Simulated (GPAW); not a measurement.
# Sb in GPAW: the effect of strain biaxial xy

Sb:

```
Sb
1.0
     2.06803    1.19398    3.75800
    -2.06803    1.19398    3.75800
     0.00000   -2.38796    3.75800
Sb
2
Direct
  0.76651 0.76651 0.76651
  0.23349 0.23349 0.23349
```

Alike in all runs:

| Quantity | Value |
| --- | --- |
| Program | GPAW 26.7.0 |
| Task | single point |
| Functional | PBEsol |
| Potentials or basis | PAW data sets generated in the run's folder for this functional |
| Cutoff | 600 eV |
| Basis | pw |
| k mesh | 7 × 7 × 7 |
| Occupations | fermi-dirac, width 0.05 eV |
| Spin | no spin polarisation |
| Maxiter | 150 |

| strain biaxial xy | gap on the mesh (eV) | pressure (GPa) |
| --- | --- | --- |
| -0.04 | 0.03 | 5.7 |
| -0.02 | 0.24 | 2.5 |
| -0.01 | 0.30 | 1.0 |
| 0 | 0.34 | -0.2 |
| 0.01 | 0.37 | -1.4 |
| 0.02 | 0.40 | -2.5 |
| 0.04 | ? | ? |

**Question.** What does the run with strain biaxial xy 0.04 give?

**Answer.** gap on the mesh 0.45 eV; pressure -4.3 GPa.

Worked out: A parabola through the other rows of the gap on the mesh, of slope -3.45 eV per unit of strain biaxial xy there, extrapolates to 0.36 eV, against the run's 0.45. A parabola through the other rows of the pressure, of slope -75.6 GPa per unit of strain biaxial xy there, extrapolates to -4.2 GPa, against the run's -4.3.

Caveats: the density grid can change from cell to cell, which puts small steps into energies and stress; spin-orbit coupling is left out, which moves the levels of the heavy elements; an odd mesh through Γ misses points on the zone boundary, where band edges often lie.

Runs at the PBE level aren't shown here.

Time and hardware: 7 timed runs behind this (PBEsol single point; inputs of 2 atoms) took 39 to 42 s of wall time each (median 40 s), on one thread of Arm Neoverse V2. The hosts were shared with other jobs.
